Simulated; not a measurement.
TlAsF6 (R-3) from a database structure, relaxed with r2SCAN+rVV10. The symmetry is R-3 (No. 148, trigonal); a = 7.345 Å, c = 7.402 Å in the conventional setting, 14.41 Å³ an atom. Tl has 12 F at 2.92–3.04 Å; As has 6 F at 1.74 Å; F has 1 As at 1.74 Å and 2 Tl at 2.92–3.04 Å.

```yaml
crystal:
  lattice:
    - [3.67241, 2.12027, 2.46737]
    - [-3.67241, 2.12027, 2.46737]
    - [0.00000, -4.24054, 2.46737]
  atoms:
    - { symbol: Tl, position: [0.00000, 0.00000, 0.00000] }
    - { symbol: As, position: [0.50000, 0.50000, 0.50000] }
    - { symbol: F, position: [0.69043, 0.79752, 0.42332] }
    - { symbol: F, position: [0.79752, 0.42332, 0.69043] }
    - { symbol: F, position: [0.20248, 0.57668, 0.30957] }
    - { symbol: F, position: [0.42332, 0.69043, 0.79752] }
    - { symbol: F, position: [0.57668, 0.30957, 0.20248] }
    - { symbol: F, position: [0.30957, 0.20248, 0.57668] }
```

The questions ask for values computed with a PAW code on this geometry. No magnetic order and no zero-point or thermal motion.

Given (6×6×6 mesh): r2SCAN gives an indirect gap of 5.24 eV, from k = (0.214, -0.464, -0.297) to L; the least direct gap is 5.35 eV at L.

Q: What does PBE+SOC give for the gap (6×6×6 mesh)?

A: PBE+SOC gives an indirect gap of 4.66 eV, from k = (0.214, -0.464, -0.297) to L; the least direct gap is 4.76 eV at L. The gap differs by -0.58 eV from r2SCAN's.

Q: Estimate the gap with HSE06 on 4×4×4.

A: The HSE06 gap is indirect, 6.05 eV (k = (0.214, -0.464, -0.297) to L), below the direct gap of 6.17 eV at L. The gap differs by +0.81 eV from r2SCAN's.

Q: Estimate the gap with PBE0 on 4×4×4.

A: PBE0 gives an indirect gap of 6.79 eV, from k = (0.214, -0.464, -0.297) to L; the least direct gap is 6.92 eV at L. The gap differs by +1.55 eV from r2SCAN's.

Q: Roughly how does the cost of the HSE06 run (4×4×4) compare with r2SCAN's (6×6×6)?

A: About 11 times as much (4 core-minutes against 23 core-seconds, on 4 threads of Arm Neoverse V2, with other jobs on the host).

Q: What do these levels agree on?

A: All these functionals give a gap of the same kind, indirect.

Only the levels marked +SOC include spin-orbit coupling.

Where an edge lies off the special points, it is a point of the mesh or the k point where a search put PBE's edge or least direct gap, reused for the other functionals, whose own edges may lie a little apart.

Coordinates of k points refer to the reciprocal vectors of the primitive cell of the runs.

The meshes of the hybrids are coarse, so their gaps aren't converged to the digits shown.

PBE's own run along the path (4.74 eV) came before the search for the edges and missed one, so it isn't listed.
